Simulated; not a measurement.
The cell is COD entry 9009127, as deposited and not checked against the literature; nothing was relaxed.

Cs2O: DFT, LDA, PAW with the program's default frozen-core files, scalar-relativistic.

Command: `dft run input.yaml --threads 1 --pin off --max-ram 4096MiB --backend cpu --events-out ev --progress --plain --runs-dir out` The run took 34 s on 1 thread of Arm Neoverse V1, on a shared host, peak memory 0.44 GiB.

```yaml
crystal:
  lattice:
    - [2.1279991083, 1.228600858, 6.33]
    - [-2.1279991083, 1.228600858, 6.33]
    - [0.0, -2.457201716, 6.33]
  atoms:
    - { symbol: Cs, position: [0.256, 0.256, 0.256] }
    - { symbol: Cs, position: [0.744, 0.744, 0.744] }
    - { symbol: O, position: [0.0, 0.0, 0.0] }
kpoints:
  mp_grid: { grid: [8, 8, 8] }
  band_path:
    path:
      - [0.0, 0.0, 0.0]
      - [0.5, 0.5, 0.5]
      - [0.8082189251, 0.1917810749, 0.5]
      - [0.5, -0.1917810749, 0.1917810749]
      - [0.5, 0.0, 0.0]
      - [0.0, 0.0, 0.0]
      - [0.3458905375, -0.3458905375, 0.0]
      - [0.6541094625, 0.0, 0.3458905375]
      - [0.5, 0.0, 0.5]
    npoints: 14
scf:
  occupations: { method: fermi_dirac, width: 0.03 }
hamiltonian:
  xc: lda
  pseudopotentials: { kind: paw }
output:
  forces: true
  stress: true
  eigenvalues: true
  efg: { contact_densities: true }
  populations: true
  bader: true
  dos: { projected: true, de: 0.2, e_range: [-14, 8] }
  write_density: true
  write_potential: true
  elf: true
  volumetric_format: npy
```

Output:

```
basis.fft_grid_basis auto: the FFT boxes are laid along the combinations [[1, -1, 0], [0, 1, 0], [0, -1, 1]] of the cell's own vectors, 4.256, 6.790 and 4.256 Å long. The dense box has 30×48×30 points. Along the cell's own vectors, as sized, it would have 48×48×48, 2.56 times as many. Of the 12 symmetry operations that the crystal satisfies within crystal.symmetry.tolerance (time reversal apart; of a slab, those that keep its plane) the dense box along the cell's own vectors carries 12, and the one as laid loses 8 of those. basis.fft_grid_basis: typed keeps the cell's own vectors: state it where this run's energies or levels are differenced outside the engine with another run's, or held beside a run that keeps those vectors. Those combinations have planes normal to reciprocal vector 3, as the cell's own vectors have. Each planar average written beside output.write_density, output.write_potential has a row for each plane of the box: 30. The volumetric files lie along those combinations, not along the cell's own vectors: a cube or XSF file states them, and fields.json those of NumPy files.
Cs: output.efg is read without spin–orbit coupling, which moves field gradients at and beside such atoms by some per cent and up to a factor of two; PAW files take it under magnetization.noncollinear and magnetization.spin_orbit
Engine: dft
Pseudopotentials: kind: paw
Pseudopotential: Cs, paw, valence charge 9, recommended cutoff 420 eV (normal)
Pseudopotential: O, paw, valence charge 6, recommended cutoff 420 eV (normal)
Functional definition: SPW92
  exchange = slater_x
  correlation = pw_c
Crystal: 3 atoms, lattice volume = 99.297 Å³
Basis set: ecut = 420 eV, 1941 PW (Γ), FFT grids on a1−a2, a2, −a2+a3
Bands: 16, of which v1, the nominal top of the filled ones, is band 12 counted from 1 (11 counted from 0)
Symmetry: 12 space group operations
Space group: R-3m (ITA 166), of the structure as read, at distance tolerance 4.6e-5 Å
k-points: 65 of 512
Non-local potential: Cs, projectors of the file, l = 0: 3, l = 1: 2, l = 2: 2, l = 3: 2
Non-local potential: O, projectors of the file, l = 0: 2, l = 1: 2, l = 2: 1
PAW form: soft (Blöchl's): semilocal exchange-correlation on the pseudo side does not see the compensation charge
PAW frozen core: Cs, regenerated for the run's functional, and the local potential with it (the file was generated under x = pbe(κ = 0.804, μ = 0.2195149727645171), c = pbe(β = 0.06672455060314922))
PAW frozen core: O, regenerated for the run's functional, and the local potential with it (the file was generated under x = pbe(κ = 0.804, μ = 0.2195149727645171), c = pbe(β = 0.06672455060314922))
PAW one-centre angular grid: Cs, 194 points (default); XC on 64 Gauss nodes
PAW one-centre angular grid: O, 110 points (default); XC on 64 Gauss nodes
Initial density: superposition of atomic densities (neutral atoms: chi_scale 0, normalization atom), corrected by the library's trained network
Initial wavefunctions: pseudopotential atomic-orbital guess
Functional: x = slater, c = lda
SCF iter   1: F=—  HF=-11565.895686 eV  |F-HF|=—  |Δ(HF+E_count)|=         —  Δρ=1.57e-2  dr2=3.31e-1  ethr=1.77e-3  ⟨swp⟩=7.8  Hψ=6521  notcnv=0
preconditioner: auto → none  [insulator: Δε(μ)=0.567 eV  Ē_g=9.873 eV  σ=0.030 eV  W_gap=1.00  n_scr=16 (ndim 8)  ℏωp=16.7 eV  f_vac=0.046  D(μ)=0.00/eV (n_scr^D=0)  ε∞_Penn≈3.8]
SCF iter   2: F=—  HF=-11566.022983 eV  |F-HF|=—  |Δ(HF+E_count)|=   1.27e-1  Δρ=2.97e-2  dr2=9.97e-1  ethr=1.38e-3  ⟨swp⟩=2.5  Hψ=2513  notcnv=0  recentre
SCF iter   3: F=—  HF=-11565.842617 eV  |F-HF|=—  |Δ(HF+E_count)|=   1.80e-1  Δρ=2.00e-3  dr2=2.42e-3  ethr=1.38e-3  ⟨swp⟩=2.2  Hψ=2412  notcnv=0
SCF iter   4: F=—  HF=-11565.842301 eV  |F-HF|=—  |Δ(HF+E_count)|=   3.16e-4  Δρ=1.02e-3  dr2=1.20e-3  ethr=1.01e-5  ⟨swp⟩=2.0  Hψ=2058  notcnv=0
SCF iter   5: F=—  HF=-11565.842081 eV  |F-HF|=—  |Δ(HF+E_count)|=   2.20e-4  Δρ=3.68e-4  dr2=1.74e-4  ethr=5.00e-6  ⟨swp⟩=2.6  Hψ=1582  notcnv=0
SCF iter   6: F=—  HF=-11565.842050 eV  |F-HF|=—  |Δ(HF+E_count)|=   3.05e-5  Δρ=5.26e-5  dr2=3.00e-6  ethr=7.25e-7  ⟨swp⟩=2.0  Hψ=1232  notcnv=0
SCF iter   7: F=—  HF=-11565.842050 eV  |F-HF|=—  |Δ(HF+E_count)|=   2.09e-7  Δρ=6.47e-6  dr2=9.04e-8  ethr=4.17e-10  ⟨swp⟩=8.6  Hψ=8189  notcnv=0
SCF iter   8: F=-11565.842050 eV  HF=-11565.842050 eV  |F-HF|=1.24e-8  |Δ(HF+E_count)|=   2.00e-8  Δρ=2.34e-6  dr2=1.47e-8  ethr=3.77e-10  ⟨swp⟩=6.0  Hψ=6811  notcnv=0
SCF 1 converged in 8 iterations: F = -11565.842050 eV  dr2 = 1.47e-8
  greatest PAW one-centre occupation: 0.930 electrons in one spin orbital (limit 2), on the Cs atom at site 1 (counted from 0), in its partial waves of l = 0
NSCF: frozen V_eff on 113 k-points
SCF converged after 8 iterations
Free energy (F): -11565.842050 eV
Harris-Foulkes:  -11565.842050 eV  (|F-HF|=1.24e-8)
Internal energy: -11565.842050 eV  (E = F + TS)
E sigma→0 (E₀):  -11565.842050 eV
Fermi energy:    6.367193 eV
--- Per-component energies (eV) ---
  E_band       = -73.795260
  E_kinetic    = 459.537839
  E_local      = -957.641901  (includes V_loc(G=0)·N_el)
  E_nonlocal   = 115.448023
  E_hartree    = 370.032326
  E_xc         = -420.012698
  E_vxc        = -349.022992  (∫ρ·V_xc dr)
  E_paw        = -9952.165579  (= ΣΔE_a)
  E_vpaw       = -82.179445  (= ΣTr[D̂ρ^β])
  E_aug_tail   = 0.002393  (compensation charges beyond the density's cutoff)
  E_ewald      = -1181.680486
  E_core_change = 0.638034  (= ΣΔE_core)
  E_smearing   = -0.000000  (= −TS)
  E_closure    = -0.000000  (closes the sum)
  Σ components = -11565.842050   (vs F -11565.842050, Δ=0.00e0)
--- Forces (eV/Å), atoms counted from 1 ---
  atom   1  Cs     0.00000000    -0.00000000     0.25487899
  atom   2  Cs     0.00000000     0.00000000    -0.25487899
  atom   3  O      0.00000000     0.00000000     0.00000000
  max |Σ_I F_I| component: 1.67e-16 eV/Å
--- Stress (GPa, compression-positive) ---
       -2.450825       0.000000      -0.000000
        0.000000      -2.450825       0.000000
       -0.000000       0.000000      -1.581702
  P = ⅓ Tr σ = -2.1611 GPa (-21.611 kbar)
--- PAW observables at the nuclei: V_zz in 10²¹ V/m², potentials from the cell's mean, atoms counted from 1 ---
  atom   1  Cs V_zz =    +7.595117   η = 0.0000   by run symmetry: allowed
            electrostatic potential = -9375.568613 V   contact ρ = 1893261.448501 e/Å³
  atom   2  Cs V_zz =    +7.595117   η = 0.0000   by run symmetry: allowed
            electrostatic potential = -9375.568613 V   contact ρ = 1893261.448501 e/Å³
  atom   3  O  V_zz =    +0.221891   η = 0.0000   by run symmetry: allowed
            electrostatic potential = -624.737035 V   contact ρ = 2126.980037 e/Å³
--- Band table (eV; the first three rows and the last of 65) ---
  k-point 0: bands = ["-15.7249", "-15.3663", "-8.5181", "-3.0079", "-1.9721", "-1.9721", "-1.7136", "-1.7136", "-1.5515", "4.8757", "5.2200", "5.2200", "6.7971", "9.3686", "10.5657", "10.5657"]
  k-point 1: bands = ["-15.6939", "-15.3627", "-8.5376", "-3.0048", "-2.1489", "-2.0162", "-1.7881", "-1.7512", "-1.6009", "5.0202", "5.1706", "5.2855", "7.2654", "9.4015", "10.2587", "10.6996"]
  k-point 2: bands = ["-15.6125", "-15.3590", "-8.5903", "-2.9530", "-2.4844", "-2.1173", "-2.0247", "-1.8414", "-1.7617", "5.1293", "5.4300", "5.4712", "7.9620", "9.5472", "9.8585", "10.4616"]
  k-point 64: bands = ["-15.6265", "-15.4751", "-8.5019", "-2.4294", "-2.2634", "-1.8710", "-1.8710", "-1.8234", "-1.8234", "4.8395", "5.2450", "5.2450", "8.2550", "8.8185", "10.2658", "11.0570"]
--- Löwdin populations: 3 sites ---
  site symbol       q [e]
     0     Cs      8.1465
     1     Cs      8.1465
     2      O      7.2629
  spilling = 0.018507 (of n_electrons = 24.000000)
--- Bader charges: 3 sites ---
  site symbol  charge [e]  shift [e]
     0     Cs      0.6767     0.0000
     1     Cs      0.6767     0.0000
     2      O     -1.3534     0.0000
  estimated error of the sums over rays = 4.0e-4 e
```

populations.tsv:

```
# site	symbol	l	j	q
# orbitals = lowdin
# n_electrons = 24.000000
# spilling = 0.018507
0	Cs	0_5S	-	1.891280
0	Cs	0_6S	-	0.358286
0	Cs	1_5P	-	5.896910
1	Cs	0_5S	-	1.891280
1	Cs	0_6S	-	0.358286
1	Cs	1_5P	-	5.896910
2	O	0_2S	-	1.910339
2	O	1_2P	-	5.352534
```

bader_charges.tsv:

```
# site	symbol	x_ang	y_ang	z_ang	partial_charge_e	electrons	volume_ang3	relative_density_drop	shared_charge_e	partial_wave_shift_e
# quadrature_error_electrons = 4.0e-4
0	Cs	0.0000	0.0000	4.8614	0.67669	54.32331	40.16	-	0.67669	0.00000
1	Cs	0.0000	0.0000	14.1286	0.67669	54.32331	40.16	-	0.67669	0.00000
2	O	0.0000	0.0000	0.0000	-1.35337	9.35337	18.97	-	-1.35337	0.00000
```
